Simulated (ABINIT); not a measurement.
# BaO in ABINIT: the effect of functional

Crystal: BaO.

```
CELL_PARAMETERS angstrom
0.00000 2.75000 2.75000
2.75000 0.00000 2.75000
2.75000 2.75000 0.00000
ATOMIC_POSITIONS crystal
Ba 0.00000 0.00000 0.00000
O 0.50000 0.50000 0.50000
```

Alike in all runs:

| Property | Result |
| --- | --- |
| Program | ABINIT 10.8.3 (patched build) |
| Task | band structure |
| k mesh | 8 × 8 × 8 |
| Occupations | fermi-dirac, width 0.05 eV |
| Spin | no spin polarisation |

```csv
functional,potentials or basis,cutoff,gap on the mesh (eV),pressure (GPa)
PBE,JTH PAW PBE v2.0,626 eV,1.92,4.4
LDA,JTH PAW LDA v2.0,626 eV,1.78,-1.5
PBEsol,JTH PAW PBE v2.0,626 eV,1.81,1.0
r2SCAN,JTH PAW PBE v2.0,762 eV,?,?
```

Q: What does the run with functional r2SCAN give?

A: gap on the mesh 2.24 eV; pressure 3.2 GPa.

Caveats: this set's barium file shifts pressures by 1.5 GPa and gaps by 0.1 eV against other sets; spin-orbit coupling is left out, which moves the levels of the heavy elements; the PAW data sets were made with another functional, which shifts forces and pressure a little (some runs).

Wall time of the runs with 2 atoms in the input: LDA band structure, 56 s; PBE band structure, 59 s; PBEsol band structure, 64 s; r2SCAN band structure, 5 min. They ran on one thread of Arm Neoverse V1. Launch command: `abinit run.abi > log 2>&1`. The times give a sense of scale, and aren't a controlled comparison. The hosts were shared with other jobs.
